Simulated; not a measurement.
# Varying the input for HgS

The reference input for the program (plane-wave DFT with PAW):

```yaml
crystal:
  lattice:
    - [0.0, 2.790765, 2.790765]
    - [2.790765, 0.0, 2.790765]
    - [2.790765, 2.790765, 0.0]
  atoms:
    - { symbol: Hg, position: [0.0, 0.0, 0.0] }
    - { symbol: S, position: [0.5, 0.5, 0.5] }
basis:
  ecutwfc: 420
kpoints:
  mp_grid: { grid: [8, 8, 8] }
hamiltonian:
  xc: pbe
scf:
  occupations: { method: gaussian, width: 0.1 }
output:
  forces: true
  stress: true
  eigenvalues: true
```

Command:

```bash
dft run input.yaml --threads 1 --pin off --max-ram 1331MiB --backend cpu --events-out ev --progress --plain --runs-dir out
```

The run converges in 6 SCF iterations on 29 irreducible k-points: pressure -0.62 GPa, no gap.

Settings here are deliberately varied, not converged. Each trial's input is given as a difference from the reference's; energies are extrapolated to zero smearing where there is one, and pressure is positive in compression.

Trial 1:

```diff
 hamiltonian:
+  hubbard: { sites: [{ species: Hg, l: d, u_eff: 4.6 }] }
```

The run converges in 8 SCF iterations on 29 irreducible k-points: pressure 0.43 GPa, no gap. It warns that the count of filled bands differs between k-points. Under a U the state reached may not be the lowest.

Trial 2:

```diff
 basis:
+  ecutrho_ratio: 6
 kpoints:
-  mp_grid: { grid: [8, 8, 8] }
+  mp_grid: { grid: [4, 7, 4], shift: [0.5, 0.5, 0.5] }
 hamiltonian:
-  xc: pbe
+  xc: pbesol
 scf:
+  mixing: { beta: 0.71, ndim: 2, preconditioner: kerker_dos }
+  max_iter: 78
```

The run converges in 6 SCF iterations on 36 irreducible k-points: pressure -4.87 GPa, no gap. It warns that the mesh lowers the symmetry.

Trial 3:

```diff
 crystal:
   atoms:
-    - { symbol: S, position: [0.5, 0.5, 0.5] }
+    - { symbol: S, position: [0.4910418828, 0.5089581172, 0.5089581172] }
 basis:
-  ecutwfc: 420
+  ecutwfc: "16 Ry"
 scf:
+  n_extra_bands: 1
+  max_iter: 93
+phonons:
+  method: fd
```

The program refuses the input:

```text
Error: invalid value for `phonons.supercell`: required by the finite-displacement method on a deck with neither qmesh nor qpoints — the diagonal repeat sets the real-space truncation of the force constants; set supercell: [n1, n2, n3], or qmesh: [n1, n2 …
```

Next try, with these keys changed back:

```diff
-phonons:
-  method: fd
```

The run converges in 7 SCF iterations on 59 irreducible k-points: energy 2.74 eV per atom above the reference, pressure 1.56 GPa (unreliable at so low a cutoff), largest force 0.110 eV/Å (unreliable too), no gap. It warns that the cutoff lies under the recommended one, 420 eV for these potentials.

Trial 4:

```diff
 kpoints:
-  mp_grid: { grid: [8, 8, 8] }
+  mp_grid: { grid: [9, 1, 7], shift: [0, 0, 0.5] }
 hamiltonian:
-  xc: pbe
+  xc: pw92
+  hubbard: { sites: [{ species: Hg, l: d, u: 6.1, j: 0.46 }] }
 scf:
-  occupations: { method: gaussian, width: 0.1 }
+  occupations: { method: fermi_dirac, width: "300 K" }
```

The run converges in 8 SCF iterations on 32 irreducible k-points: pressure -0.70 GPa, no gap. It warns that the count of filled bands differs between k-points; that the mesh lowers the symmetry.

Trial 5:

```diff
 basis:
-  ecutwfc: 420
+  ecutwfc: "24 Ha"
+  ecutrho_ratio: 2
 kpoints:
-  mp_grid: { grid: [8, 8, 8] }
+  mp_grid: { grid: [1, 1, 1] }
 scf:
+  max_iter: 64
```

The run converges in 10 SCF iterations on 1 irreducible k-point: energy 3.13 eV per atom above the reference, pressure 33.29 GPa, no gap. It warns that the density cutoff lies under the recommended one.

Trial 6 (volume scaled):

```diff
 crystal:
   lattice:
-    - [0.0, 2.790765, 2.790765]
-    - [2.790765, 0.0, 2.790765]
-    - [2.790765, 2.790765, 0.0]
+    - [0.0, 2.7093407706, 2.7093407706]
+    - [2.7093407706, 0.0, 2.7093407706]
+    - [2.7093407706, 2.7093407706, 0.0]
 basis:
-  ecutwfc: 420
+  ecutwfc: "11 Ha"
 kpoints:
-  mp_grid: { grid: [8, 8, 8] }
+  mp_grid: { kspacing: 0.41 }
 hamiltonian:
+  hubbard: { sites: [{ species: Hg, l: d, u_eff: 7.8 }] }
 output:
+  optics: { e_range: [0, 10], sigma: 0.2 }
```

The run converges in 8 SCF iterations on 10 irreducible k-points: pressure 8.94 GPa, no gap. It warns that the cutoff lies under the recommended one, 420 eV for these potentials; that the count of filled bands differs between k-points; that optics were asked on partly filled bands.

Trial 7:

```diff
-basis:
-  ecutwfc: 420
+basis: {}
 scf:
-  occupations: { method: gaussian, width: 0.1 }
+  occupations: { method: tetrahedron_uncorrected }
+  n_extra_bands: 5
+  convergence: { dr2_threshold: "1e-8 eV" }
```

The run converges in 6 SCF iterations on 29 irreducible k-points: energy 23.9 meV per atom above the reference, pressure -0.28 GPa, no gap. It warns that the printed bands weren't solved further after the SCF; that the SCF threshold is loose for the stress.

Trial 8:

```diff
 hamiltonian:
+  hubbard: { sites: [{ species: Hg, l: d, u: 4.0, j: 0.52 }] }
 scf:
+  n_extra_bands: 1
```

The run converges in 7 SCF iterations on 29 irreducible k-points: pressure 0.20 GPa, no gap. It warns that the count of filled bands differs between k-points.

Time and hardware: 9 of the runs behind this (inputs of 2 atoms) took 1.2 to 24 s of wall time each (median 3.5 s), on one thread (processor not recorded). For example: PBE single point (4 runs), 1.2 to 3.5 s each; PBEsol single point, 3.4 s; PBE+U single point (3 runs), 4.8 to 24 s each. This isn't a like-for-like benchmark. The program was a development build.
